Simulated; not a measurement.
Crystal: MnSe.

```
Se Mn
1.0
     0.00000    2.73429    2.73429
     2.73429    0.00000    2.73429
     2.73429    2.73429    0.00000
Se Mn
1 1
Direct
  0.50000 0.50000 0.50000
  0.00000 0.00000 0.00000
```

The cell is a database's computed one.

- Program: an electronic-structure code
- Task: relaxation of cell and atoms
- Functional: LDA
- Potentials or basis: built-in PAW
- Cutoff: 420 eV (not typed: the program's choice for these potentials)
- k mesh: 8 × 8 × 8
- Occupations: fermi-dirac, width 0.05 eV
- Spin: collinear spin, ferromagnetic start
- Starting moments: [0.0, 4.0] μB

At the start: volume 20.44 Å³/atom.

Task: Where does the relaxation end?

Result: It ends after 7 steps and the volume is 16.59 Å³/atom (-18.8 %); space group Fm-3m (No. 225, to 0.05 Å); moment 3.90 μB per cell.

Step by step:
```
step  energy change (eV)  largest force (eV/Å)  volume (Å³)
   1              0.0000                0.0000        40.89
   2             -0.2237                0.0000        35.20
   3             -0.2391                0.0000        31.85
   4             -0.2544                0.0000        33.33
   5             -0.2547                0.0000        33.14
   6             -0.2547                0.0000        33.18
   7             -0.2532                0.0000        33.18
```

Final structure:
```xyz
2
Lattice="0.0000 2.5504 2.5504 2.5504 0.0000 2.5504 2.5504 2.5504 0.0000" Properties=species:S:1:pos:R:3 pbc="T T T"
Se    2.5504    2.5504    2.5504
Mn    0.0000    0.0000    0.0000
```

Caveat: the volume moved by over 15 %; the plane-wave basis is chosen anew once the cell has moved, so the energies of steps on either side of that aren't comparable; a cell with one magnetic atom can't hold antiferromagnetic order, which such compounds often take; the PAW data sets come from PBE, with cores solved anew for the run's functional, which leaves a small shift of forces and pressure.

Cost: the LDA cell relaxation behind this (2 atoms in its input) needed 13 s on 2 threads of Arm Neoverse V1, with a peak memory of 0.36 GiB. The command was `dft run input.yaml --threads 2 --pin off --max-ram 5632MiB --backend cpu --events-out ev --progress --plain --runs-dir out`. The host was shared, so the time is rough. The program was a development build.
